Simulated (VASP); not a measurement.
A run of VASP 6.6.1:

Contents of INCAR:

```
SYSTEM = WO3
  PREC = Accurate
  ENCUT = 520
  EDIFF = 1E-6
  ISMEAR = 0
  SIGMA = 0.1
  LREAL = .FALSE.
  LASPH = .TRUE.
  NELM = 60
  ALGO = Fast
  ISIF = 2
  LWAVE = .FALSE.
  LCHARG = .TRUE.
  GGA = PE
  LELF = .TRUE.
  LVHAR = .TRUE.
  NBANDS = 42
```

The input KPOINTS:

```
regular mesh
0
G
  4 6 6
  0 0 0
```

The input POSCAR:

```
WO3
1.0
    7.7202520000      0.0000000000      0.0000000000
    0.0000000000      3.8596900000      0.0000000000
    0.0000000000      0.0000000000      3.8667720000
W O
2 6
Direct
    0.7500000000      0.0000000000      0.0107750000
    0.2500000000      0.0000000000      0.9892250000
    0.2500000000      0.5000000000      0.0103380000
    0.7500000000      0.5000000000      0.9896620000
    0.7500000000      0.0000000000      0.4966440000
    0.2500000000      0.0000000000      0.5033560000
    0.5000000000      0.0000000000      0.0000000000
    0.0000000000      0.0000000000      0.0000000000
```

Potentials or basis: VASP PAW PBE potentials, release 64 (W_sv, O).

Launch:

```sh
$ cat potpaw_PBE.64/W_sv/POTCAR potpaw_PBE.64/O/POTCAR > POTCAR
$ mpirun -np 1 vasp_std > vasp.out
```

Hardware: 1 thread of Intel(R) Xeon(R) 6975P-C (Granite Rapids), with other jobs on the host.

**Question.** Estimate the wall time of this run.

**Answer.** Wall time 97 s on 1 thread of Intel(R) Xeon(R) 6975P-C (Granite Rapids), on a shared host, peak memory 0.33 GiB. Counts: scf iterations 15, k points 48.
